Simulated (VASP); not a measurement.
# Ni2H (P-3m1) in VASP: a series of runs

The runs below take Ni2H through single point, with r2SCAN.

All numbers are computed with VASP 6.6.1; they aren't measurements. Logs are shortened: lines on timing, memory, paths and dates and some standing lists are left out, and cuts for length are marked.

**1. The crystal as given**

It takes space group P-3m1 (No. 164, trigonal). The conventional cell has a = 2.643 Å, b = 2.643 Å, c = 4.308 Å, α = 90.00°, β = 90.00°, γ = 120.00°. Around Ni (site symmetry 3m) lie 3 H at 1.83 Å. H (site symmetry -3m) has 6 Ni at 1.83 Å as nearest neighbours.

**2. Single point, r2SCAN, collinear spin, ferromagnetic start**

INCAR reads:

```
SYSTEM = Ni2H
ADDGRID  = .FALSE.      
ALGO     = Normal         ! electronic algorithm
EDIFF    = 1E-6           ! SCF threshold, eV
ENCUT    = 460            ! plane-wave cutoff, eV
ISIF     = 2              ! what is computed and relaxed
ISMEAR   = 0              ! smearing method
ISPIN    = 2              ! spin polarisation
LASPH    = .TRUE.         ! aspherical terms in the spheres
LCHARG   = .FALSE.        ! write CHGCAR
LMAXMIX  = 4              ! l up to which the mixer works
LMIXTAU  = .TRUE.       
LORBIT   = 11             ! projections on sites
LREAL    = Auto         
LWAVE    = .FALSE.        ! write WAVECAR
MAGMOM   = 1 1 0          ! initial moments
METAGGA  = R2SCAN         ! meta-GGA
NBANDS   = 22             ! bands
NELM     = 100            ! most SCF steps
PREC     = Accurate       ! precision mode
SIGMA    = 0.05           ! smearing width, eV
```

KPOINTS reads:

```
k-points
0
G
  5 5 3
  0 0 0
```

POSCAR reads:

```
Ni2H
1.0
    2.6430000000      0.0000000000      0.0000000000
   -1.3215000000      2.2889051422      0.0000000000
    0.0000000000      0.0000000000      4.3080000000
Ni H
2 1
Direct
    0.6666666667      0.3333333333      0.7670000000
    0.3333333333      0.6666666667      0.2330000000
    0.0000000000      0.0000000000      0.0000000000
```

Potentials or basis: VASP PAW PBE potentials, release 64 (Ni, H_s).

The run is started by

```console
$ cat potpaw_PBE.64/Ni/POTCAR potpaw_PBE.64/H_s/POTCAR > POTCAR
$ mpirun -np 1 vasp_std > vasp.out
```

OUTCAR:

```text
SYSTEM = Ni2H
   EDIFF = 1E-6
   ENCUT = 460
   ISIF = 2
   ISMEAR = 0
   ISPIN = 2
   LASPH = .TRUE.
   LORBIT = 11
   LREAL = Auto
   METAGGA = R2SCAN
   NELM = 100
   PREC = Accurate

 Found     12 irreducible k-points:

 Following reciprocal coordinates:
            Coordinates               Weight
  0.000000  0.000000  0.000000      1.000000
  0.200000  0.000000  0.000000      6.000000
  0.400000  0.000000  0.000000      6.000000
  0.200000  0.200000  0.000000      6.000000
  0.400000  0.200000  0.000000      6.000000
  0.000000  0.000000  0.333333      2.000000
   k-points           NKPTS =     12   k-points in BZ     NKDIM =     12   number of bands    NBANDS=     22
   number of dos      NEDOS =    301   number of ions     NIONS =      3
   total plane-waves  NPLWV =   9720
   dimension x,y,z NGX =    18 NGY =   18 NGZ =   30
   dimension x,y,z NGXF=    36 NGYF=   36 NGZF=   60
   ions per type =               2   1
   NGX,Y,Z   is equivalent  to a cutoff of  11.32, 11.32, 11.58 a.u.
   NGXF,Y,Z  is equivalent  to a cutoff of  22.64, 22.64, 23.15 a.u.
 SYSTEM =  Ni2H
   PREC   = accura    normal or accurate (medium, high low for compatibility)
   ISTART =      0    job   : 0-new  1-cont  2-samecut
   ICHARG =      2    charge: 1-file 2-atom 10-const
   ISPIN  =      2    spin polarized calculation?
   LNONCOLLINEAR =      F non collinear calculations
   LSORBIT =      F    spin-orbit coupling
   LASPH  =      T    aspherical Exc in radial PAW
   ENCUT  =  460.0 eV  33.81 Ry    5.81 a.u.   4.62  4.62  7.53*2*pi/ulx,y,z
   NELM   =    100;   NELMIN=  2; NELMDL= -5     # of ELM steps
   EDIFF  = 0.1E-05   stopping-criterion for ELM
   LREAL  =      T    real-space projection
   EDIFFG = 0.1E-04   stopping-criterion for IOM
   NSW    =      0    number of steps for IOM
   IBRION =     -1    ionic relax: 0-MD 1-quasi-New 2-CG
   NFREE  =      0    steps in history (QN), initial steepest desc. (CG)
   ISIF   =      2    stress and relaxation
   ISYM   =      2    0-nonsym 1-usesym 2-fastsym
   POTIM  = 0.5000    time-step for ionic-motion
   TEBEG  =    0.0;   TEEND  =   0.0 temperature during run
   PSTRESS=    0.0 pullay stress
   NELECT =      21.0000    total number of electrons
   NUPDOWN=      -1.0000    fix difference up-down
   EMIN   =  10.00;   EMAX   =-10.00  energy-range for DOS
   EFERMI =   0.00;   METHOD = LEGACY
   ISMEAR =     0;   SIGMA  =   0.05  broadening in eV -4-tet -1-fermi 0-gaus
   EFERMI_NEDOS =   21; number of points for ismear=-14 and -15
   IALGO  =     38    algorithm
   IMIX   =      4    mixing-type and parameters
     AMIX     =   0.40;   BMIX     =  1.00
     AMIX_MAG =   1.60;   BMIX_MAG =  1.00
  volume/ion in A,a.u.               =       8.69        58.62
  Fermi-wavevector in a.u.,A,eV,Ry     =   1.523401  2.878811 31.575750  2.320752
  Thomas-Fermi vector in A             =   2.631850
   LORBIT       =     11    0 simple, 1 ext, 2 COOP (PROOUT), +10 PAW based schemes
   METAGGA = R2SCAN    functional components
   LHFCALC =     F    Hartree Fock is set to
   AEXX    =    0.0000 exact exchange contribution
   IVDW    =     0    specifies the selected vdW correction
   LEPSILON=     F    determine dielectric tensor
   LRPA    =     F    only Hartree local field effects (RPA)
 spin polarized calculation
 Gauss-broadening in eV      SIGMA  =   0.05
  energy-cutoff  :      460.00
  volume of cell :       26.06
 maximum number of plane-waves:       591
   NGX =  9   NGY =  9   NGZ = 15

 number of electron      20.9999995 magnetization       0.9200502

 Free energy of the ion-electron system (eV)
  ---------------------------------------------------
  ext. energy  EPLUGINS =         0.00000000
  ---------------------------------------------------
  free energy    TOTEN  =       -26.96394194 eV

  energy without entropy =      -26.95629335  energy(sigma->0) =      -26.96011765

 E-fermi :   7.7370     XC(G=0): -13.6063

 val. band max:        7.7230739130   @ k =   0.4000   0.2000   0.0000
 cond. band min:       7.7510846440   @ k =   0.2000   0.2000   0.0000
 fundamental gap:      0.0280107311
 Fermi energy:         7.7370205905

 spin component 1

 k-point     1 :       0.0000    0.0000    0.0000
  band No.  band energies     occupation
      1      -3.5263      1.00000
      2       3.1977      1.00000
      3       5.2973      1.00000
      4       5.5063      1.00000
      5       5.5066      1.00000
      6       5.6792      1.00000
[... 14 lines left out ...]
     21      33.1598      0.00000
     22      35.7627      0.00000

 k-point     2 :       0.2000    0.0000    0.0000
  band No.  band energies     occupation
      1      -2.4965      1.00000
      2       3.8487      1.00000
      3       4.2093      1.00000
      4       5.1724      1.00000
      5       5.5009      1.00000
      6       5.6747      1.00000
[... 14 lines left out ...]
     21      33.2639      0.00000
     22      33.3359      0.00000

 k-point     3 :       0.4000    0.0000    0.0000
  band No.  band energies     occupation
      1      -0.3236      1.00000
      2       3.5070      1.00000
      3       4.0793      1.00000
      4       5.0885      1.00000
      5       5.4115      1.00000
      6       5.6030      1.00000
[... 14 lines left out ...]
     21      32.1198      0.00000
     22      34.5395      0.00000

 k-point     4 :       0.2000    0.2000    0.0000
  band No.  band energies     occupation
      1      -0.8506      1.00000
      2       3.8248      1.00000
      3       4.4200      1.00000
      4       4.6940      1.00000
      5       5.2862      1.00000
      6       5.6159      1.00000
[... 14 lines left out ...]
     21      34.2733      0.00000
     22      35.9083      0.00000

 k-point     5 :       0.4000    0.2000    0.0000
  band No.  band energies     occupation
      1       0.3495      1.00000
      2       3.8816      1.00000
      3       4.2558      1.00000
      4       4.8176      1.00000
      5       5.3248      1.00000
      6       5.5164      1.00000
[... 14 lines left out ...]
     21      37.1750      0.00000
     22      39.2520      0.00000

 k-point     6 :       0.0000    0.0000    0.3333
  band No.  band energies     occupation
      1      -3.0682      1.00000
      2       2.0359      1.00000
      3       5.0800      1.00000
      4       5.4165      1.00000
      5       5.4333      1.00000
      6       5.4335      1.00000
[... 14 lines left out ...]
     21      33.9935      0.00000
     22      33.9936      0.00000

 [... further k-points ...]

 spin component 2

 k-point     1 :       0.0000    0.0000    0.0000
  band No.  band energies     occupation
      1      -3.6459      1.00000
      2       3.5650      1.00000
      3       5.2723      1.00000
      4       6.0817      1.00000
      5       6.0818      1.00000
      6       6.3436      1.00000
[... 14 lines left out ...]
     21      33.1507      0.00000
     22      35.8164      0.00000

 k-point     2 :       0.2000    0.0000    0.0000
  band No.  band energies     occupation
      1      -2.6025      1.00000
      2       4.2688      1.00000
      3       4.4262      1.00000
      4       5.8006      1.00000
      5       6.1921      1.00000
      6       6.3045      1.00000
[... 14 lines left out ...]
     21      33.3264      0.00000
     22      33.4381      0.00000

 k-point     3 :       0.4000    0.0000    0.0000
  band No.  band energies     occupation
      1      -0.3446      1.00000
      2       3.7784      1.00000
      3       4.6713      1.00000
      4       5.5248      1.00000
      5       6.0227      1.00000
      6       6.0878      1.00000
[... 14 lines left out ...]
     21      32.2072      0.00000
     22      34.6287      0.00000

 k-point     4 :       0.2000    0.2000    0.0000
  band No.  band energies     occupation
      1      -0.9070      1.00000
      2       4.0734      1.00000
      3       4.9614      1.00000
      4       5.2957      1.00000
      5       5.8730      1.00000
      6       6.1580      1.00000
[... 14 lines left out ...]
     21      34.3557      0.00000
     22      35.9768      0.00000

 k-point     5 :       0.4000    0.2000    0.0000
  band No.  band energies     occupation
      1       0.3885      1.00000
      2       4.2172      1.00000
      3       4.8267      1.00000
      4       5.3238      1.00000
      5       5.8371      1.00000
      6       5.9902      1.00000
[... 14 lines left out ...]
     21      37.2231      0.00000
     22      39.2494      0.00000

 k-point     6 :       0.0000    0.0000    0.3333
  band No.  band energies     occupation
      1      -3.1801      1.00000
      2       2.0033      1.00000
      3       5.5685      1.00000
      4       5.9884      1.00000
      5       5.9886      1.00000
      6       6.1300      1.00000
[... 14 lines left out ...]
     21      34.0968      0.00000
     22      34.0970      0.00000

 [... further k-points ...]

------------------------ aborting loop because EDIFF is reached ----------------------------------------

  FORCE on cell =-STRESS in cart. coord.  units (eV):
  Direction    XX          YY          ZZ          XY          YZ          ZX
  --------------------------------------------------------------------------------------
  -------------------------------------------------------------------------------------
  Total       -2.4009733     -2.4009733     -2.5580590      0.0000000      0.0000000      0.0000000
  in kB     -147.6037079   -147.6037079   -157.2608018      0.0000000      0.0000000      0.0000000
  external PRESSURE =    -150.8227392 kB  Pullay stress =       0.0000000 kB

 VOLUME and BASIS-vectors are now :
 -----------------------------------------------------------------------------
  energy-cutoff  :      460.00
  volume of cell :       26.06
      direct lattice vectors                 reciprocal lattice vectors
     2.643000000  0.000000000  0.000000000     0.378357927  0.218445051  0.000000000
    -1.321500000  2.288905142  0.000000000     0.000000000  0.436890102  0.000000000
     0.000000000  0.000000000  4.308000000     0.000000000  0.000000000  0.232126277

 POSITION                                       TOTAL-FORCE (eV/Angst)
 -----------------------------------------------------------------------------------
      1.32150      0.76297      3.30424         0.000000     -0.000000     -0.998751
     -0.00000      1.52594      1.00376        -0.000000      0.000000      0.998751
      0.00000      0.00000      0.00000         0.000000      0.000000      0.000000
 -----------------------------------------------------------------------------------
    total drift:                                0.000000     -0.000000     -0.000000

  FREE ENERGIE OF THE ION-ELECTRON SYSTEM (eV)
  ---------------------------------------------------
  free  energy   TOTEN  =       -26.9639419420 eV

  energy  without entropy=      -26.9562933539  energy(sigma->0) =      -26.96011765

 total charge

# of ion       s       p       d       tot
------------------------------------------
    1        0.421   0.458   8.394   9.273
    2        0.421   0.458   8.394   9.273
    3        0.696   0.084   0.000   0.780
--------------------------------------------------
tot          1.538   0.999  16.788  19.326

 magnetization (x)

# of ion       s       p       d       tot
------------------------------------------
    1       -0.003  -0.018   0.509   0.487
    2       -0.003  -0.018   0.509   0.487
    3       -0.003  -0.005   0.000  -0.008
--------------------------------------------------
tot         -0.010  -0.042   1.017   0.965
```

Wall time 2.3 min (1 thread of Intel Xeon Platinum 8175M at 2.50GHz (Skylake/Cascade Lake), shared host); peak memory 0.15 GiB.

The run converged, but some of its settings lie outside the range that counts as converged, so its numbers aren't taken as properties of the crystal.

Results:

- Free energy: -26.9639 eV
- Pressure: -15.1 GPa
- Largest force: 0.999 eV/Å
- Band gap on the k mesh: none (metal or under the smearing width)
- Net moment: 0.92 μB per cell
- Site moments: Ni +0.49; H -0.01 μB
- Valence electrons inside the program's atomic spheres: Ni 9.27; H 0.78

Caveat: the k mesh is coarse (spacing up to 0.55 Å⁻¹), so the values aren't converged; the PAW data sets were made with another functional, which shifts forces and pressure a little.

**3. Single point, r2SCAN, collinear spin, ferromagnetic start**

INCAR, as its differences from that of step 2:

```diff
@@ -3,3 +3,3 @@
 ALGO     = Normal         ! electronic algorithm
-EDIFF    = 1E-6           ! SCF threshold, eV
+EDIFF    = 0.01           ! SCF threshold, eV
 ENCUT    = 460            ! plane-wave cutoff, eV
@@ -13,3 +13,3 @@
 LORBIT   = 11             ! projections on sites
-LREAL    = Auto         
+LREAL    = .FALSE.        ! projectors in reciprocal space
 LWAVE    = .FALSE.        ! write WAVECAR
```

KPOINTS is that of step 2.

POSCAR is that of step 2.

Potentials or basis: VASP PAW PBE potentials, release 64 (Ni, H_s).

The run is started by

```console
$ cat potpaw_PBE.64/Ni/POTCAR potpaw_PBE.64/H_s/POTCAR > POTCAR
$ mpirun -np 1 vasp_std > vasp.out
```

Run time: 64 s. Hardware: 1 thread of Intel Xeon Platinum 8175M at 2.50GHz (Skylake/Cascade Lake), shared host; peak memory 0.14 GiB.

These settings aren't checked as converged: the numbers below hold their error.

Results:

* Free energy: -26.9650 eV
* Pressure: -37.1 GPa
* Largest force: 0.918 eV/Å
* Band gap on the k mesh: none (metal or under the smearing width)
* Net moment: 0.85 μB per cell
* Site moments: Ni +0.48; H -0.01 μB
* Valence electrons inside the program's atomic spheres: Ni 9.27; H 0.79

Caveat: the k mesh is coarse (spacing up to 0.55 Å⁻¹), so the values aren't converged; the pressure on the cell as given is tens of GPa; the PAW data sets were made with another functional, which shifts forces and pressure a little.

**4. Single point, r2SCAN, collinear spin, ferromagnetic start**

INCAR, as its differences from that of step 3:

```diff
@@ -3,3 +3,3 @@
 ALGO     = Normal         ! electronic algorithm
-EDIFF    = 0.01           ! SCF threshold, eV
+EDIFF    = 0.001          ! SCF threshold, eV
 ENCUT    = 460            ! plane-wave cutoff, eV
```

KPOINTS is that of step 3.

POSCAR is that of step 3.

The run is started by

```console
$ cat potpaw_PBE.64/Ni/POTCAR potpaw_PBE.64/H_s/POTCAR > POTCAR
$ mpirun -np 1 vasp_std > vasp.out
```

Wall time 67 s (1 thread of Intel Xeon Platinum 8175M at 2.50GHz (Skylake/Cascade Lake), shared host); peak memory 0.14 GiB.

These settings aren't checked as converged: the numbers below hold their error.

Results:

```yaml
Free_energy: -26.9639 eV
Pressure: -15.8 GPa
Largest_force: 1.007 eV/Å
Band_gap_on_the_k_mesh: none (metal or under the smearing width)
Net_moment: 0.92 μB per cell
Site_moments: Ni +0.49; H -0.01 μB
Valence_electrons_inside_the_program's_atomic_spheres: Ni 9.27; H 0.78
```

Caveat: the k mesh is coarse (spacing up to 0.55 Å⁻¹), so the values aren't converged; the PAW data sets were made with another functional, which shifts forces and pressure a little.

**5. Single point, r2SCAN, collinear spin, ferromagnetic start**

INCAR, as its differences from that of step 4:

```diff
@@ -3,3 +3,3 @@
 ALGO     = Normal         ! electronic algorithm
-EDIFF    = 0.001          ! SCF threshold, eV
+EDIFF    = 1E-4           ! SCF threshold, eV
 ENCUT    = 460            ! plane-wave cutoff, eV
```

KPOINTS is that of step 4.

POSCAR is that of step 4.

The run is started by

```console
$ cat potpaw_PBE.64/Ni/POTCAR potpaw_PBE.64/H_s/POTCAR > POTCAR
$ mpirun -np 1 vasp_std > vasp.out
```

Run time: 61 s. Hardware: 1 thread of Intel Xeon Platinum 8175M at 2.50GHz (Skylake/Cascade Lake), shared host; peak memory 0.14 GiB.

The run converged, but some of its settings lie outside the range that counts as converged, so its numbers aren't taken as properties of the crystal.

What came out:

```yaml
Free_energy: -26.9639 eV
Pressure: -16.1 GPa
Largest_force: 1.002 eV/Å
Band_gap_on_the_k_mesh: none (metal or under the smearing width)
Net_moment: 0.92 μB per cell
Site_moments: Ni +0.49; H -0.01 μB
Valence_electrons_inside_the_program's_atomic_spheres: Ni 9.27; H 0.78
```

Caveat: the k mesh is coarse (spacing up to 0.55 Å⁻¹), so the values aren't converged; the PAW data sets were made with another functional, which shifts forces and pressure a little.
